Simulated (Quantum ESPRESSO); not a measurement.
Crystal: SnS.

```
CELL_PARAMETERS angstrom
0.00000 2.90000 2.90000
2.90000 0.00000 2.90000
2.90000 2.90000 0.00000
ATOMIC_POSITIONS crystal
Sn 0.50000 0.50000 0.50000
S 0.00000 0.00000 0.00000
```

Measurements of this composition are mostly on another form, of space group No. 62.

Base run:

```yaml
Program: Quantum ESPRESSO 7.5
Functional: AM05
Potentials_or_basis: GBRV 1.5 PBE
Cutoff: 925 eV
Density_cutoff: 7401 eV
k_mesh: 6 × 6 × 6, shifted
Occupations: fermi-dirac, width 0.05 eV
Spin: no spin polarisation
```

Its results: pressure -1.3 GPa; electronic dielectric tensor (diagonal) 30.10.

After a change of settings the same cell gave: pressure 5.6 GPa; electronic dielectric tensor (diagonal) 24.96. Which change was it?
A. functional from AM05 to WC
B. functional from AM05 to LDA; potentials or basis from GBRV 1.5 PBE to GBRV 1.5 LDA
C. functional from AM05 to PBEsol; potentials or basis from GBRV 1.5 PBE to GBRV 1.5 PBEsol
D. functional from AM05 to BLYP

D.

BLYP binds less tightly than AM05, so the same cell stands under more pressure.

Caveats: the potentials were made for another functional, which shifts forces and pressure; the cell is more than 3 GPa from zero pressure, which shifts response properties (some runs).

Time and hardware: 5 timed runs behind this (inputs of 2 atoms) took 5.8 to 6.2 min of wall time each (median 6.1 min), on one thread of Arm Neoverse V2. The hosts were shared with other jobs.
